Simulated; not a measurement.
Tl2S:

```xyz
3
Lattice="4.0500 0.0000 0.0000 -2.0250 3.5074 0.0000 0.0000 0.0000 6.0633" Properties=species:S:1:pos:R:3 pbc="T T T"
Tl    2.0250    1.1691    1.6626
Tl    0.0000    2.3383    4.4008
S     0.0000    0.0000    0.0000
```

The cell comes from a database or a generator and needn't be the stable form of this composition.

| Item | Value |
| --- | --- |
| Program | unnamed code |
| Task | relaxation of cell and atoms |
| Functional | r2SCAN |
| Dispersion | D3(BJ) |
| Potentials or basis | built-in PAW |
| Cutoff | 500 eV (not typed: the program's choice for these potentials) |
| k mesh | 8 × 8 × 5 |
| Occupations | fermi-dirac, width 0.05 eV |
| Spin | no spin polarisation |

At the start: volume 28.71 Å³/atom.

Problem. Where does the relaxation end?

Solution. It ends after 7 steps and the volume is 30.40 Å³/atom (+5.9 %); space group P-3m1 (No. 164, to 0.05 Å).

The path:
```
step  energy change (eV)  largest force (eV/Å)  volume (Å³)
   1              0.0000                0.1160        86.13
   2             -0.0265                0.0257        90.97
   3             -0.0268                0.0425        91.75
   4             -0.0272                0.0052        91.61
   5             -0.0275                0.0010        91.33
   6             -0.0276                0.0006        91.19
   7             -0.0280                0.0006        91.19
```

Final structure:
```
Tl S
1.0
     4.17481    0.00000    0.00000
    -2.08741    3.61550    0.00000
     0.00000    0.00000    6.04179
Tl S
2 1
Direct
  0.66667 0.33333 0.27221
  0.33333 0.66667 0.72779
  0.00000 0.00000 0.00000
```

Caveat: the plane-wave basis is chosen anew once the cell has moved, so the energies of steps on either side of that aren't comparable; pairwise dispersion overbinds metals, which lowers pressure and volume; the PAW data sets come from PBE, with cores solved anew for the run's functional, which leaves a small shift of forces and pressure; the dispersion damping was fitted for another functional or another form of the correction.

Timing: the r2SCAN+D3(BJ) cell relaxation behind this (3 atoms in its input) took 34 s of wall time on 2 threads of Arm Neoverse V2, with a peak memory of 0.59 GiB. The command was `dft run input.yaml --threads 2 --pin off --max-ram 5632MiB --backend cpu --events-out ev --progress --plain --runs-dir out`. The host was shared with other jobs. The program was a development build.
